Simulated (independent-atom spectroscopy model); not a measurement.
# Data sheet for MnNiGe from an independent-atom model

Density 7.831 g/cm³ (from a DFT-relaxed cell); formula mass 186 g/mol; mass fractions Mn 29.5 %, Ni 31.5 %, Ge 39.0 %.

**Ion backscattering.** Simulated ion backscattering from a thin film (Rutherford cross sections with L'Ecuyer screening, mean atomic weights, no energy loss or resonances); ideal resolution, and atoms about as light as the ion give no peak.

Conditions: 3 MeV ⁷Li ions, scattering angle 150°.

| energy (keV) | assignment | relative intensity | kinematic factor | cross section (b/sr) |
| --- | --- | --- | --- | --- |
| 1858 | Mn | 60.4 | 0.6192 | 0.900 |
| 1916 | Ni | 76.0 | 0.6387 | 1.13 |
| 2089 | Ge | 100.0 | 0.6965 | 1.49 |

**Neutron scattering length density.** Computed from tabulated neutron scattering lengths and cross sections; absorption goes as the wavelength, and magnetic scattering is left out.

Wavelength 10 Å.

* Scattering length density: 3.73 × 10⁻⁶ Å⁻²
* Critical q: 0.0137 Å⁻¹
* Absorption coefficient: 2.82 cm⁻¹
* Incoherent coefficient: 0.146 cm⁻¹
* N × coherent cross section (no crystal structure): 0.594 cm⁻¹
* 1/e length, absorption and incoherent: 3.38 mm
* X-ray scattering length density at Cu Kα (rₑNΣf₁, Henke): 57.4 × 10⁻⁶ Å⁻²
